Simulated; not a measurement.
YbIn2Ni: Sr on an In site

All numbers are calculated (PBEsol, no spin polarisation, no spin-orbit coupling; PAW set soft_2, 420 eV, k-mesh 3×3×3), not measured.

The relaxed host crystal (no gap at this level of theory):

```
CELL_PARAMETERS angstrom
2.10121 -5.10740 0.00000
2.10121 5.10740 0.00000
0.00000 0.00000 7.52344
ATOMIC_POSITIONS crystal
Yb 0.93691 0.06309 0.75000
Yb 0.06309 0.93691 0.25000
In 0.64643 0.35357 0.55149
In 0.35357 0.64643 0.05149
In 0.35357 0.64643 0.44851
In 0.64643 0.35357 0.94851
Ni 0.21981 0.78019 0.75000
Ni 0.78019 0.21981 0.25000
```

Supercell of 24 atoms, rows of the matrix [[0,0,1],[-1,-2,0],[2,1,0]] times the cell vectors; Sr on an In site at (0.646, 0.354, 0.551) in fractions of the cell above. Atoms are relaxed at the host's cell.

Distances from the Sr atom (Å), by shell of the perfect crystal:

```csv
shell,perfect crystal,"relaxed, charge 0"
3 Ni,2.67 (2.65 to 2.68),2.81 (2.74 to 2.85)
1 In,2.99,3.09
3 In,3.08,3.15 (3.13 to 3.17)
2 Yb,3.21,3.34
```

```json
{"charge": "0", "gap of the cell on the mesh (eV)": "0.00"}
```

Formation energy of the neutral defect: 1.51 eV, taking atoms from and to the elements' standard states (no corrections for gases), so it belongs to those chemical potentials alone.

Caveats: 4f shell without a U, which puts 4f levels too near the Fermi level; a metal with Cr, Mn, Fe, Co or Ni was run without spin, and may be magnetic; small supercell, so energies and levels can be off by tenths of an eV; the atoms kept the symmetry of the start, so a distorted state could lie lower.

Wall times, where recorded: PBEsol single point (24 atoms), 4.9 s; PBEsol cell relaxation (8 atoms), 22 s; PBEsol relaxation (24 atoms), 64 s. They ran on 8 threads of AMD EPYC 9R45 (Zen 5). Launch command: `dft run input.yaml --threads 8 --pin off --max-ram 14336MiB --backend cpu --events-out ev --progress --plain --runs-dir out`. Each time covers all that its run computed. The machines were shared, and the program was a development build.
